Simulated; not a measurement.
# Energy landscape near a InGaAs$_{2}$ structure

Level of theory: DFT PBE, scalar-relativistic, plane waves, PAW.

Settings: cutoff 420 eV, Γ-centred mesh 6×6×6 on the computed 4-atom cell, Gaussian smearing of 0.02 eV; no spin polarisation.

Reference cell:

```xyz
4
Lattice="4.2250 0.0000 0.0000 0.0000 4.2250 0.0000 0.0000 0.0000 5.9621" Properties=species:S:1:pos:R:3 pbc="T T T"
In    0.0000    0.0000    2.9811
Ga    2.1125    2.1125    0.0000
As    2.1125    0.0000    4.5818
As    0.0000    2.1125    1.3804
```

Each variant moves atoms of this cell by the vectors given, if any (Å), and then applies a symmetric strain (tensor components, Cartesian axes). The reference cell isn't relaxed at this level. Energies are per atom at zero smearing, counted from the lowest variant. Pressure is positive in compression.

1. strain (xx yy zz yz xz xy, %) -3.45 -3.45 2.56 0.00 0.00 0.00; moves: As3 (0.000, 0.000, 0.212); As4 (0.000, 0.000, -0.212)
2. strain (xx yy zz yz xz xy, %) 0.55 0.55 -0.80 -1.55 1.55 2.00; moves: In1 (-0.014, -0.014, 0.000); Ga2 (0.057, 0.057, 0.000); As3 (-0.057, 0.013, -0.115); As4 (0.013, -0.057, 0.115)
3. strain (xx yy zz yz xz xy, %) -2.14 -2.14 -5.14 0.00 0.00 0.00; moves: As3 (0.000, 0.000, -0.354); As4 (0.000, 0.000, 0.354)
4. strain (xx yy zz yz xz xy, %) -1.09 -1.09 4.91 0.00 0.00 0.00; moves: As3 (0.000, 0.000, -0.141); As4 (0.000, 0.000, 0.141)

| result | ΔE (meV/atom) | P (GPa) | largest force (eV/Å) | gap on mesh (eV) |
| --- | --- | --- | --- | --- |
| A | 14.6 | -0.39 | 1.50 | 0 |
| B | 90.7 | 3.55 | 2.37 | 0 |
| C | 388.1 | 12.13 | 4.44 | 0.15 |
| D | 0.0 | 0.55 | 1.27 | 0.29 |

Which variant gave which result?

A is 4, B is 1, C is 3, D is 2. The pressure falls as the cell grows: from the smallest volume to the largest the variants are 3, 1, 2, 4.

The smearing is narrow for a metal on this mesh.

Cost: 4 timed runs behind this (PBE single point; inputs of 4 atoms) took 18 to 44 s of wall time each, on one thread (processor not recorded). Launch command: `dft run input.yaml --threads 1 --pin off --max-ram 1331MiB --backend cpu --events-out ev --progress --plain --runs-dir out`. The program was a development build.
